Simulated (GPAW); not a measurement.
The system is MnS.

```
Mn S
1.0
     1.83000    1.05655    2.97092
    -1.83000    1.05655    2.97092
     0.00000   -2.11310    2.97092
Mn S
1 1
Cartesian
  0.0000 0.0000 0.0000
  0.0000 0.0000 4.4564
```

The cell is a database's computed one.

- Program: GPAW 26.7.0
- Task: relaxation of cell and atoms
- Functional: LDA
- Potentials or basis: the program's PAW data sets (release 1.2.1) made for this functional
- Cutoff: 600 eV
- Basis: pw
- k mesh: 7 × 7 × 7
- Occupations: fermi-dirac, width 0.05 eV
- Spin: collinear spin, ferromagnetic start
- Starting moments: [4.0, 0.0] μB

At the start: pressure -10.4 GPa; volume 17.23 Å³/atom.

Problem. Where does the relaxation end?

Solution. Over 6 steps the energy falls by 142.5 meV/atom and the volume is 13.68 Å³/atom (-20.6 %); space group Fm-3m (No. 225, to 0.05 Å); moment 3.40 μB per cell.

Step by step:
```
step  energy change (eV)  largest force (eV/Å)  pressure (GPa)  volume (Å³)
   1              0.0000                0.0000          -10.44        34.47
   2             -0.0508                0.0000           -9.81        33.65
   3             -0.2565                0.0000            6.05        25.79
   4             -0.2777                0.0000           -3.24        28.09
   5             -0.2844                0.0000            0.66        27.22
   6             -0.2851                0.0000            0.05        27.36
```

Final structure:
```
CELL_PARAMETERS angstrom
1.69239 0.97710 2.75733
-1.69239 0.97710 2.75733
0.00000 -1.95420 2.75733
ATOMIC_POSITIONS crystal
Mn 0.00000 0.00000 0.00000
S 0.50000 0.50000 0.50000
```

Caveat: each step starts from the last one's moments, so a moment once lost doesn't come back; the real-space grid changes only in steps as the cell moves; the volume moved by over 15 % at a fixed basis, so the end points are rough; a cell with one magnetic atom can't hold antiferromagnetic order, which such compounds often take.

Run time: the LDA cell relaxation behind this (2 atoms in its input) took 2.8 min of wall time on one thread of Arm Neoverse V2. The host was shared with other jobs, which can slow a run.
